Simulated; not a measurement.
**Polymorphs and borrowed structures of YScO3**

YScO3 was placed in 3 structures, taken from a database of computed structures, borrowed from other compounds or built from prototypes, and relaxed with PBEsol and then r2SCAN+rVV10, symmetry kept. Energies are static, from a final single point; gaps are the least over its mesh and special points. Computed values for non-magnetic cells; some structures come from databases, others from prototypes and may be hypothetical.

| start | ends in | volume (Å³/atom) | energy, r2SCAN+rVV10 (meV/atom) | gap, r2SCAN+rVV10 (eV) | shaken (PBEsol) |
| --- | --- | --- | --- | --- | --- |
| NaNbO3 type (No. 161) | R3c | 12.72 | 0 | 5.10 | not tested |
| database cell P6_3/mmc (10 atoms) | P6_3/mmc | 13.41 | 8 | 3.71 | not tested |
| BiSbTe3 type (No. 160) | R3m | 13.93 | 273 | 4.66 | returns (10 atoms) |

Energies count from the lowest cell; the last column tells what a randomly displaced small cell does when relaxed without symmetry, which tests only the distortions that fit it.

The two lowest cells, from NaNbO3 type (No. 161) and database cell P6_3/mmc (10 atoms), differ by 8 meV an atom, too little for a functional to decide. Other structures, not tried here, could lie lower.

The cells in order of energy (the first three):
- NaNbO3 type (No. 161): R3c, 12.72 Å³ an atom. Y is surrounded by 6 O at 2.23–2.36 Å; Sc is surrounded by 6 O at 2.06–2.18 Å; O is surrounded by 2 Sc at 2.06–2.18 Å and 2 Y at 2.23–2.36 Å.
- database cell P6_3/mmc (10 atoms): P6_3/mmc, 13.41 Å³ an atom. Y is surrounded by 6 O at 2.29 Å; Sc is surrounded by 5 O at 2.05 Å; O is surrounded by 1 Sc at 2.05 Å and 3 Y at 2.29 Å; O is surrounded by 3 Sc at 2.05 Å.
- BiSbTe3 type (No. 160): R3m, 13.93 Å³ an atom. Sc is surrounded by 6 O at 2.03–2.41 Å; Y is surrounded by 6 O at 2.12–2.45 Å; O is surrounded by 3 Sc at 2.41 Å and 3 Y at 2.45 Å; O is surrounded by 3 Y at 2.12 Å; O is surrounded by 3 Sc at 2.03 Å.

The lowest symmetric cell:
```xyz
10
Lattice="2.7770 1.6033 4.7624 -2.7770 1.6033 4.7624 0.0000 -3.2066 4.7624" Properties=species:S:1:pos:R:3 pbc="T T T"
Y     0.0000    0.0000   10.1396
Y     0.0000    0.0000    2.9960
Sc    0.0000    0.0000   14.1430
Sc    0.0000    0.0000    6.9994
O     1.1546    1.4226    6.0572
O    -1.8093    0.2886    6.0572
O     0.6547   -1.7112    6.0572
O     1.6224   -0.1807    8.4384
O    -0.9677   -1.3147    8.4384
O    -0.6547    1.4954    8.4384
```

Wall time of the runs with 5 to 10 atoms in the input: r2SCAN+rVV10 single point (3 runs), 13 to 29 s each; PBEsol relaxation (4 runs), 15 s to 3.5 min each; r2SCAN+rVV10 relaxation (3 runs), 49 s to 2.1 min each. They ran on 2 to 4 threads of Arm Neoverse V1 or Arm Neoverse V2. Launch command of the longest: `dft run input.yaml --threads 2 --pin off --max-ram 2211MiB --backend cpu --events-out ev --progress --plain --runs-dir out`. This isn't a like-for-like benchmark. The hosts were shared with other jobs. The program was a development build.
